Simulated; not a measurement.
**BaAl2Si2: 137Ba nuclear quadrupole resonance**

Cell: a Materials Project structure (computed, not necessarily an observed phase), atoms as given.

```cif
data_BaAl2Si2
_symmetry_space_group_name_H-M 'Pnma'
_symmetry_Int_Tables_number 62
_cell_length_a 10.1501
_cell_length_b 4.2427
_cell_length_c 10.9119
_cell_angle_alpha 90.000
_cell_angle_beta 90.000
_cell_angle_gamma 90.000
loop_
_atom_site_label
_atom_site_type_symbol
_atom_site_symmetry_multiplicity
_atom_site_Wyckoff_symbol
_atom_site_fract_x
_atom_site_fract_y
_atom_site_fract_z
Ba Ba 4 c 0.2473 0.2500 0.1748
Al5 Al 4 c 0.6004 0.2500 0.0469
Al9 Al 4 c 0.5410 0.2500 0.6178
Si13 Si 4 c 0.9764 0.2500 0.6556
Si17 Si 4 c 0.3544 0.2500 0.4588
```

One atom of each set is listed.

All values are calculated (DFT, PBE, plane waves and PAW, scalar-relativistic, 420 eV cutoff, Γ-centred 4×8×3 k-points, Fermi–Dirac smearing 0.05 eV), not measured.

137Ba: I = 3/2, Q = 236.0 mb (year-2017 value). Static lattice, zero field.

Q: Predict the zero-field 137Ba lines of each site.

A: For I = 3/2 there is one line, ν = (|C_Q|/2)(1 + η²/3)^½.

| site | atoms | V_zz (10²¹ V/m²) | C_Q (MHz) | η | line frequencies (MHz) |
| --- | --- | --- | --- | --- | --- |
| Ba | 4 | -2.94 | -16.8 | 0.81 | 9.27 |

Q: And for ¹³⁵Ba (I = 3/2, Q = 153.0 mb) on Ba?

A: C_Q scales with Q to -10.9 MHz, with lines at 6.01 MHz.

The run finds no gap above 0.1 eV (a metal, or nearly one), so the gradients can move by 10 % or more with the k-mesh. Without spin–orbit coupling (the program notes it for Ba) the gradients can shift by some per cent, and by up to a factor of two, as the program warns. Semilocal functionals make gaps too small and can close them, so the real compound need not be a metal.

The run behind this (20 atoms in its input) took 50 s of wall time on one thread of Intel Xeon 6975P-C (Granite Rapids), with a peak memory of 1.2 GiB. The command was `dft run input.yaml --threads 1 --pin off --max-ram 2560MiB --backend cpu --events-out ev --progress --plain --runs-dir out`. The host was shared with other jobs. The program was a development build.
